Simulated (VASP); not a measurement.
Wanted: the native input for a VASP 6.6.1 run.

```yaml
Task: relaxation of the atoms
Functional: r2SCAN
Potentials_or_basis: VASP PAW PBE potentials, release 64 (As, B)
Cutoff: 520 eV
k_mesh: 10 × 10 × 10
Occupations: gaussian, width 0.05 eV
Spin: no spin polarisation
Further_INCAR_settings: ALGO = Normal; EDIFF = 1e-07; IBRION = 2; EDIFFG = -0.01; NSW = 40
```

The structure of BAs lies in POSCAR:

```
BAs
1.0
    0.0000000000      2.3885000000      2.3885000000
    2.3885000000      0.0000000000      2.3885000000
    2.3885000000      2.3885000000      0.0000000000
As B
1 1
Direct
    0.7537530000      0.7443340000      0.7520710000
    0.0061660000     -0.0069410000      0.0032180000
```

The cell isn't the ideal one: atoms moved at random, drawn with an rms of 0.02 Å.

One way to write it, as run:

INCAR

```
PREC     = Accurate       # precision mode
ENCUT    = 520            # plane-wave cutoff, eV
EDIFF    = 1E-7           # SCF threshold, eV
ISMEAR   = 0              # smearing method
SIGMA    = 0.05           # smearing width, eV
LREAL    = F              # projectors in reciprocal space
LASPH    = T              # aspherical terms in the spheres
NELM     = 80             # most SCF steps
ALGO     = Normal         # electronic algorithm
ISIF     = 2              # what is computed and relaxed
LWAVE    = F              # write WAVECAR
LCHARG   = F              # write CHGCAR
METAGGA  = R2SCAN         # meta-GGA
LMIXTAU  = T            
IBRION   = 2              # ionic algorithm
NSW      = 40             # ionic steps
EDIFFG   = -0.01          # ionic threshold
```

KPOINTS

```
regular mesh
0
Gamma
  10 10 10
```

Potentials or basis: VASP PAW PBE potentials, release 64 (As, B).

Command:

```console
$ cat potpaw_PBE.64/As/POTCAR potpaw_PBE.64/B/POTCAR > POTCAR
$ mpirun -np 1 vasp_std > vasp.out
```

It gave:

- Energy gained by relaxing: 0.3 meV/atom
- Ionic steps: 3
- Pressure after relaxing: 0.9 GPa
- Band gap on the k mesh: 1.37 eV, indirect (least direct gap 3.44 eV)

Caveat: the PAW data sets were made with another functional, which shifts forces and pressure a little.

Wall time 20 min on 1 thread of Intel(R) Xeon(R) Platinum 8559C (Emerald Rapids), with other jobs on the host, peak memory 0.27 GiB.
